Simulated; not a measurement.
**AlN: moving N off its site**

AlN, F-43m, a = 4.403 Å. This isn't the usual stable structure of the compound. The program: PBE, PAW, 420 eV, Γ-centred 6×6×6 mesh on 8 atoms, Gaussian smearing 0.05 eV; no spin polarisation.

```xyz
8
Lattice="4.4032 0.0000 0.0000 0.0000 -4.4032 0.0000 0.0000 0.0000 -4.4032" Properties=species:S:1:pos:R:3 pbc="T T T"
Al    2.2016   -2.2016   -4.4032
Al    0.0000    0.0000   -4.4032
Al    0.0000   -2.2016   -2.2016
Al    2.2016    0.0000   -2.2016
N     3.3024   -3.3024   -3.3024
N     1.1008   -1.1008   -3.3024
N     1.1008   -3.3024   -1.1008
N     3.3024   -1.1008   -1.1008
```

Atom 5 (N) moves by x along the unit vector (0.000, 0.000, 1.000), with its periodic images; all else is held. y is the free energy of the cell over the start, F the force along the path summed over the moved atoms. Symmetry makes y even in x.

| x (Å) | y (meV) | F (eV/Å) |
| --- | --- | --- |
| -0.450 | 1777.1 | 7.38 |
| -0.150 | 208.9 | 2.77 |
| 0.000 | 0.0 | 0.00 |
| 0.075 | 52.5 | -1.40 |
| 0.225 | 466.1 | -4.08 |
| 0.300 | ? | ? |
| 0.375 | 1258.8 | -6.41 |

Fit y = c2 x² + c4 x⁴ to the energies of the other rows, give the force constant, and predict energy and force of the missing row.

Least squares on the rows shown. y = 9350.3 x² − 2837.0 x⁴. The force constant is 2 c2 = 18.7 eV/Å² (for all images moving together, not for a lone atom). The force −dy/dx at the missing row is -5.30 eV/Å (computed -5.30). At x = 0.300 the fit asked for gives 818.5 meV. The run gave 818.6 meV, so the fit is 0.1 meV too low, a small miss on the scale of the series.

Cost: 7 runs of about 0.88 core-minutes in all, on AMD EPYC 7R43 (Zen 3) (shared hosts).